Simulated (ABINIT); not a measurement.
A run of ABINIT 10.8.3 (patched build):

Contents of run.py:

```python
import json, os
import numpy as np
from ase.units import GPa
from ase.calculators.abinit import Abinit, AbinitProfile
from ase.io import read

atoms = read('POSCAR')

profile = AbinitProfile(command='abinit', pp_paths=[os.path.abspath('pseudos')])
params = dict(
    pps='pawxml', xc='PBE',
    chksymtnons=0,
    tolsym=1e-06,
    ecut=707.496,
    pawecutdg=1306.1465,
    pawxcdev=0,
    pawovlp=30,
    kptopt=1,
    ngkpt=[11, 11, 11],
    nshiftk=1,
    shiftk=[0.0, 0.0, 0.0],
    ixc=11,
    nband=13,
    occopt=3,
    tsmear=0.05,
    nstep=100,
    tolvrs=1e-09,
    prtwf=0,
    prtden=0,
)

atoms.calc = Abinit(profile=profile, directory='run', **params)
energy = atoms.get_potential_energy()
forces = atoms.get_forces()
stress = atoms.get_stress()
print(f'energy {energy:.6f} eV')
print('forces (eV/A)')
print(np.round(forces, 5))
print('stress (GPa, Voigt, tension positive)', np.round(stress / GPa, 4))
json.dump(dict(energy=energy, forces=forces.tolist(), stress=stress.tolist(), cell=atoms.cell.tolist(), frac=atoms.get_scaled_positions(wrap=False).tolist()), open('results.json', 'w'))
```

POSCAR

```
GaN
1.0
    0.1762338800      2.1539029300      2.1171775100
    2.4553356000      0.1589258100      2.1344855800
    2.4741068700      2.1899822700      0.1401545300
Ga N
1 1
Direct
    0.9615268000      0.0024705200      0.0485925200
    0.7884732000      0.7475294800      0.7014074800
```

Potentials or basis: JTH PAW PBE v2.0.

Command:

```bash
$ python run.py
```

Hardware: 1 thread of Arm Neoverse V1, on a shared host.

Problem. Estimate the wall time of this run.

Solution. Wall time 4.7 min on 1 thread of Arm Neoverse V1 (shared host), peak memory 0.37 GiB. Counts: scf iterations 12, mpi ranks 1, k points 666, bands 13, plane waves 884.
